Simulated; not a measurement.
## SnS2: zone-centre modes under pressure

SnS2, P-3m1, a = 3.669 Å, c = 5.806 Å. The program: PBE+D3(BJ), PAW, 420 eV, Γ-centred 12×12×6 mesh on 3 atoms, fixed occupations; no spin polarisation. Cell and atoms are relaxed at each pressure with the symmetry kept; optical modes at Γ by linear response, in cm⁻¹, matched by rank (the highest 3 distinct ones), without the LO field.

```tsv
P (GPa)	V (Å³/atom)	ω1	ω2	ω3
0	22.567	207.1	307.1	333.3
5	20.199	?	?	?
11	18.783	267.9	346.0	349.9
22	17.153	306.0	352.4	363.0
```

**Question.** Get each mode's Grüneisen parameter γ = −d ln ω/d ln V from the other rows and predict the missing frequencies.

**Answer.** ln(V/V0) = 0.0000, -0.1109, -0.1835, -0.2743; a line through ln(ω/ω0) of the 3 known rows gives ω1: γ = 1.420 (intercept -0.0008), predicted 242.2, computed 239.7; ω2: γ = 0.523 (intercept 0.0058), predicted 327.3, computed 327.2; ω3: γ = 0.304 (intercept -0.0018), predicted 344.1, computed 340.6. The worst miss is 1.1 %: γ isn't constant over this range.

The mesh isn't the same in all rows (12×12×6, 12×12×8, 12×12×10). The runs at 22 GPa used fermi-dirac smearing in place of the occupations named above. The crystal has no gap at 22 GPa, which changes the screening of its modes.

Cost: 4 runs of about 13 core-minutes in all, on Intel Xeon Platinum 8488C (Sapphire Rapids) (shared hosts).